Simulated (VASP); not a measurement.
# ScS (Fm-3m) in VASP: a series of runs

One crystal, ScS, is run at these levels: PBE, BLYP+D4; tasks: single point.

Program: VASP 6.6.1. These are calculated values, not measurements. Logs are shortened: lines on timing, memory, paths and dates and some standing lists are left out, and cuts for length are marked.

## 1. The structure

The structure is cubic, space group Fm-3m (No. 225). The conventional cell has a = 5.166 Å, b = 5.166 Å, c = 5.166 Å, α = 90.00°, β = 90.00°, γ = 90.00°. Sc (site symmetry m-3m) is surrounded by 6 S at 2.58 Å. S (site symmetry m-3m) has 6 Sc at 2.58 Å as nearest neighbours.

## 2. Single point, PBE

INCAR reads:

```
ALGO     = Normal         # electronic algorithm
EDIFF    = 1E-7           # SCF threshold, eV
ENCUT    = 520            # plane-wave cutoff, eV
GGA      = PE             # functional
ISIF     = 2              # what is computed and relaxed
ISMEAR   = -1             # smearing method
LASPH    = T              # aspherical terms in the spheres
LCHARG   = T              # write CHGCAR
LELF     = T              # ELF
LREAL    = F              # projectors in reciprocal space
LVHAR    = T            
LWAVE    = F              # write WAVECAR
NBANDS   = 16             # bands
NELM     = 100            # most SCF steps
PREC     = Accurate       # precision mode
SIGMA    = 0.02           # smearing width, eV
```

KPOINTS reads:

```
k-points
0
Gamma
  6 6 6
```

POSCAR reads:

```
ScS
1.0
    0.0000000000      2.5830000000      2.5830000000
    2.5830000000      0.0000000000      2.5830000000
    2.5830000000      2.5830000000      0.0000000000
Sc S
1 1
Direct
    0.5000000000      0.5000000000      0.5000000000
    0.0000000000      0.0000000000      0.0000000000
```

Potentials or basis: VASP PAW PBE potentials, release 64 (Sc_sv, S).

Launch:

```
$ cat potpaw_PBE.64/Sc_sv/POTCAR potpaw_PBE.64/S/POTCAR > POTCAR
$ mpirun -np 1 vasp_std > vasp.out
```

OUTCAR:

```text
EDIFF = 1E-7
   ENCUT = 520
   GGA = PE
   ISIF = 2
   ISMEAR = -1
   LASPH = T
   LREAL = F
   NELM = 100
   PREC = Accurate

 ion  position               nearest neighbor table
   1  0.500  0.500  0.500-   2 2.58   2 2.58   2 2.58   2 2.58   2 2.58   2 2.58
   2  0.000  0.000  0.000-   1 2.58   1 2.58   1 2.58   1 2.58   1 2.58   1 2.58

  LATTYP: Found a face centered cubic cell.
 ALAT       =     5.1660000000

  Lattice vectors:

 A1 = (   0.0000000000,   2.5830000000,   2.5830000000)
 A2 = (   2.5830000000,   0.0000000000,   2.5830000000)
 A3 = (   2.5830000000,   2.5830000000,   0.0000000000)

Analysis of symmetry for initial positions (statically):
=====================================================================
 Subroutine PRICEL returns:
 Original cell was already a primitive cell.

 Routine SETGRP: Setting up the symmetry group for a
 face centered cubic supercell.

 Subroutine GETGRP returns: Found 48 space group operations
 (whereof 48 operations were pure point group operations)
 out of a pool of 48 trial point group operations.

The static configuration has the point symmetry O_h .

Analysis of symmetry for dynamics (positions and initial velocities):
=====================================================================
 Subroutine PRICEL returns:
 Original cell was already a primitive cell.

 Routine SETGRP: Setting up the symmetry group for a
 face centered cubic supercell.

 Subroutine GETGRP returns: Found 48 space group operations
 (whereof 48 operations were pure point group operations)
 out of a pool of 48 trial point group operations.

The dynamic configuration has the point symmetry O_h .

 Subroutine INISYM returns: Found 48 space group operations
 (whereof 48 operations are pure point group operations),
 and found     1 'primitive' translations

----------------------------------------------------------------------------------------

                                     Primitive cell

  volume of cell :      34.4670

  direct lattice vectors                    reciprocal lattice vectors
     0.000000000  2.583000000  2.583000000    -0.193573364  0.193573364  0.193573364
     2.583000000  0.000000000  2.583000000     0.193573364 -0.193573364  0.193573364
     2.583000000  2.583000000  0.000000000     0.193573364  0.193573364 -0.193573364

  length of vectors
     3.652913632  3.652913632  3.652913632     0.335278902  0.335278902  0.335278902

  position of ions in fractional coordinates (direct lattice)
     0.500000000  0.500000000  0.500000000
     0.000000000  0.000000000  0.000000000

  ion indices of the primitive-cell ions
   primitive index   ion index
                 1           1
                 2           2

----------------------------------------------------------------------------------------

 KPOINTS: k-points

Automatic generation of k-mesh.
 Grid dimensions read from file:
 generate k-points for:    6    6    6

 Generating k-lattice:

  Cartesian coordinates                     Fractional coordinates (reciprocal lattice)
    -0.032262227  0.032262227  0.032262227     0.166666667  0.000000000  0.000000000
     0.032262227 -0.032262227  0.032262227     0.000000000  0.166666667  0.000000000
     0.032262227  0.032262227 -0.032262227     0.000000000  0.000000000  0.166666667

  Length of vectors
     0.055879817  0.055879817  0.055879817

  Shift w.r.t. Gamma in fractional coordinates (k-lattice)
     0.000000000  0.000000000  0.000000000

 Subroutine IBZKPT returns following result:
 ===========================================

 Found     16 irreducible k-points:

 Following reciprocal coordinates:
            Coordinates               Weight
  0.000000  0.000000  0.000000      1.000000
  0.166667  0.000000  0.000000      8.000000
  0.333333  0.000000  0.000000      8.000000
  0.500000  0.000000  0.000000      4.000000
  0.166667  0.166667  0.000000      6.000000
  0.333333  0.166667  0.000000     24.000000
[... 8 lines left out ...]
 -0.333333  0.333333  0.166667     24.000000
 -0.333333  0.500000  0.166667     12.000000
   k-points           NKPTS =     16   k-points in BZ     NKDIM =     16   number of bands    NBANDS=     16
   number of dos      NEDOS =    301   number of ions     NIONS =      2
   total plane-waves  NPLWV =  21952
   dimension x,y,z NGX =    28 NGY =   28 NGZ =   28
   dimension x,y,z NGXF=    56 NGYF=   56 NGZF=   56
   ions per type =               1   1
   NGX,Y,Z   is equivalent  to a cutoff of  12.74, 12.74, 12.74 a.u.
   NGXF,Y,Z  is equivalent  to a cutoff of  25.49, 25.49, 25.49 a.u.
 SYSTEM =  unknown system
   PREC   = accura    normal or accurate (medium, high low for compatibility)
   ISTART =      0    job   : 0-new  1-cont  2-samecut
   ICHARG =      2    charge: 1-file 2-atom 10-const
   ISPIN  =      1    spin polarized calculation?
   LNONCOLLINEAR =      F non collinear calculations
   LSORBIT =      F    spin-orbit coupling
   LASPH  =      T    aspherical Exc in radial PAW
   ENCUT  =  520.0 eV  38.22 Ry    6.18 a.u.   6.79  6.79  6.79*2*pi/ulx,y,z
   NELM   =    100;   NELMIN=  2; NELMDL= -5     # of ELM steps
   EDIFF  = 0.1E-06   stopping-criterion for ELM
   LREAL  =      F    real-space projection
   EDIFFG = 0.1E-05   stopping-criterion for IOM
   NSW    =      0    number of steps for IOM
   IBRION =     -1    ionic relax: 0-MD 1-quasi-New 2-CG
   NFREE  =      0    steps in history (QN), initial steepest desc. (CG)
   ISIF   =      2    stress and relaxation
   ISYM   =      2    0-nonsym 1-usesym 2-fastsym
   POTIM  = 0.5000    time-step for ionic-motion
   TEBEG  =    0.0;   TEEND  =   0.0 temperature during run
   PSTRESS=    0.0 pullay stress
   NELECT =      17.0000    total number of electrons
   NUPDOWN=      -1.0000    fix difference up-down
   EMIN   =  10.00;   EMAX   =-10.00  energy-range for DOS
   EFERMI =   0.00;   METHOD = LEGACY
   ISMEAR =    -1;   SIGMA  =   0.02  broadening in eV -4-tet -1-fermi 0-gaus
   EFERMI_NEDOS =   21; number of points for ismear=-14 and -15
   IALGO  =     38    algorithm
   IMIX   =      4    mixing-type and parameters
     AMIX     =   0.40;   BMIX     =  1.00
     AMIX_MAG =   1.60;   BMIX_MAG =  1.00
  volume/ion in A,a.u.               =      17.23       116.30
  Fermi-wavevector in a.u.,A,eV,Ry     =   1.293471  2.444306 22.763465  1.673068
  Thomas-Fermi vector in A             =   2.425115
   LORBIT       =      0    0 simple, 1 ext, 2 COOP (PROOUT), +10 PAW based schemes
   GGA     = PE    functional components
   LHFCALC =     F    Hartree Fock is set to
   AEXX    =    0.0000 exact exchange contribution
   IVDW    =     0    specifies the selected vdW correction
   LEPSILON=     F    determine dielectric tensor
   LRPA    =     F    only Hartree local field effects (RPA)
 non-spin polarized calculation
  energy-cutoff  :      520.00
  volume of cell :       34.47
 maximum number of plane-waves:       941
   NGX = 13   NGY = 13   NGZ = 13

 number of electron      17.0000001 magnetization

 Free energy of the ion-electron system (eV)
  ---------------------------------------------------
  ext. energy  EPLUGINS =         0.00000000
  ---------------------------------------------------
  free energy    TOTEN  =       -14.11687949 eV

  energy without entropy =      -14.11471089  energy(sigma->0) =      -14.11579519

 E-fermi :   7.8580     XC(G=0): -10.8981

 val. band max:        7.6012915511   @ k =   0.5000   0.3333   0.1667
 cond. band min:       7.8585020009   @ k =   0.1667   0.0000   0.0000
 fundamental gap:      0.2572104498
 Fermi energy:         7.8579912073

 k-point     1 :       0.0000    0.0000    0.0000
  band No.  band energies     occupation
      1     -42.5267      2.00000
      2     -21.1364      2.00000
      3     -21.1364      2.00000
      4     -21.1364      2.00000
      5      -7.8275      2.00000
      6       4.8012      2.00000
[... 8 lines left out ...]
     15      16.4796      0.00000
     16      18.1719      0.00000

 k-point     2 :       0.1667    0.0000    0.0000
  band No.  band energies     occupation
      1     -42.5223      2.00000
      2     -21.1870      2.00000
      3     -21.1409      2.00000
      4     -21.1409      2.00000
      5      -7.5221      2.00000
      6       3.2560      2.00000
[... 8 lines left out ...]
     15      15.8936      0.00000
     16      17.5342      0.00000

 k-point     3 :       0.3333    0.0000    0.0000
  band No.  band energies     occupation
      1     -42.5136      2.00000
      2     -21.2859      2.00000
      3     -21.1499      2.00000
      4     -21.1499      2.00000
      5      -6.8146      2.00000
      6       1.1578      2.00000
[... 8 lines left out ...]
     15      15.4236      0.00000
     16      15.4236      0.00000

 k-point     4 :       0.5000    0.0000    0.0000
  band No.  band energies     occupation
      1     -42.5092      2.00000
      2     -21.3342      2.00000
      3     -21.1543      2.00000
      4     -21.1543      2.00000
      5      -6.3833      2.00000
      6       0.2318      2.00000
[... 8 lines left out ...]
     15      13.8789      0.00000
     16      13.8789      0.00000
[... 172 lines left out ...]
 k-point    14 :       0.5000    0.3333    0.1667
  band No.  band energies     occupation
      1     -42.5079      2.00000
      2     -21.2738      2.00000
      3     -21.2044      2.00000
      4     -21.1715      2.00000
      5      -6.6223      2.00000
      6       1.2456      2.00000
[... 8 lines left out ...]
     15      14.1026      0.00000
     16      15.2619      0.00000

 k-point    15 :      -0.3333    0.3333    0.1667
  band No.  band energies     occupation
      1     -42.5051      2.00000
      2     -21.2786      2.00000
      3     -21.2229      2.00000
      4     -21.1829      2.00000
      5      -6.4486      2.00000
      6       1.2657      2.00000
[... 8 lines left out ...]
     15      14.7509      0.00000
     16      15.8176      0.00000

 k-point    16 :      -0.3333    0.5000    0.1667
  band No.  band energies     occupation
      1     -42.5037      2.00000
      2     -21.2690      2.00000
      3     -21.2220      2.00000
      4     -21.2048      2.00000
      5      -6.5232      2.00000
      6       1.6412      2.00000
[... 8 lines left out ...]
     15      15.6908      0.00000
     16      15.7757      0.00000

------------------------ aborting loop because EDIFF is reached ----------------------------------------

  FORCE on cell =-STRESS in cart. coord.  units (eV):
  Direction    XX          YY          ZZ          XY          YZ          ZX
  --------------------------------------------------------------------------------------
  -------------------------------------------------------------------------------------
  Total        0.7358542      0.7358542      0.7358542      0.0000000     -0.0000000     -0.0000000
  in kB       34.2057503     34.2057503     34.2057503      0.0000000     -0.0000000     -0.0000000
  external PRESSURE =      34.2057503 kB  Pullay stress =       0.0000000 kB

 VOLUME and BASIS-vectors are now :
 -----------------------------------------------------------------------------
  energy-cutoff  :      520.00
  volume of cell :       34.47
      direct lattice vectors                 reciprocal lattice vectors
     0.000000000  2.583000000  2.583000000    -0.193573364  0.193573364  0.193573364
     2.583000000  0.000000000  2.583000000     0.193573364 -0.193573364  0.193573364
     2.583000000  2.583000000  0.000000000     0.193573364  0.193573364 -0.193573364

 POSITION                                       TOTAL-FORCE (eV/Angst)
 -----------------------------------------------------------------------------------
      2.58300      2.58300      2.58300        -0.000000      0.000000     -0.000000
      0.00000      0.00000      0.00000         0.000000     -0.000000      0.000000
 -----------------------------------------------------------------------------------
    total drift:                                0.000000      0.000000      0.000000

  FREE ENERGIE OF THE ION-ELECTRON SYSTEM (eV)
  ---------------------------------------------------
  free  energy   TOTEN  =       -14.1168794920 eV

  energy  without entropy=      -14.1147108880  energy(sigma->0) =      -14.11579519
```

Run time: 10 s. Hardware: 1 thread of Intel Xeon Platinum 8488C (Sapphire Rapids), shared host; peak memory 0.15 GiB.

Results:

```yaml
Free_energy: -14.1169 eV
Pressure: 3.4 GPa
Band_gap_on_the_k_mesh: none (metal or under the smearing width)
```

[end of part 1 of 2]
